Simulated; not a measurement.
The system is NbRu.

```
CELL_PARAMETERS angstrom
3.18400 0.00000 0.00000
0.00000 3.18400 0.00000
0.00000 0.00000 3.18400
ATOMIC_POSITIONS crystal
Ru 0.50000 0.50000 0.50000
Nb 0.00000 0.00000 0.00000
```

Program: an electronic-structure code. Alike in all runs: cell as given; k mesh 8 × 8 × 8. Hardware: 1 thread of Intel(R) Xeon(R) Platinum 8375C CPU @ 2.90GHz (Ice Lake), on a shared host.

Question: Order these runs on this cell by their wall time, lowest first.
A. task single point; level rPW86-PBE; potentials or basis JTH PAW; spin non-collinear, ferromagnetic start; cutoff (eV) 500; smearing cold 0.05 eV; other keys basis.ecutwfc = 500 eV; scf.lower_state_search = standard
B. task single point; level PBE; potentials or basis built-in PAW; spin off; cutoff (eV) 420; smearing fermi-dirac 0.05 eV
C. task electric field gradients; level r2SCAN+rVV10; potentials or basis built-in PAW earlier set; spin collinear, random start; cutoff (eV) 990; smearing fermi-dirac 0.025 eV

Answer: B (1.2 s), A (15 s), C (49 s).

Caveats: the magnetic or orbital state may not be the lowest (some runs); the cutoff lies under the one recommended for these potentials (some runs).
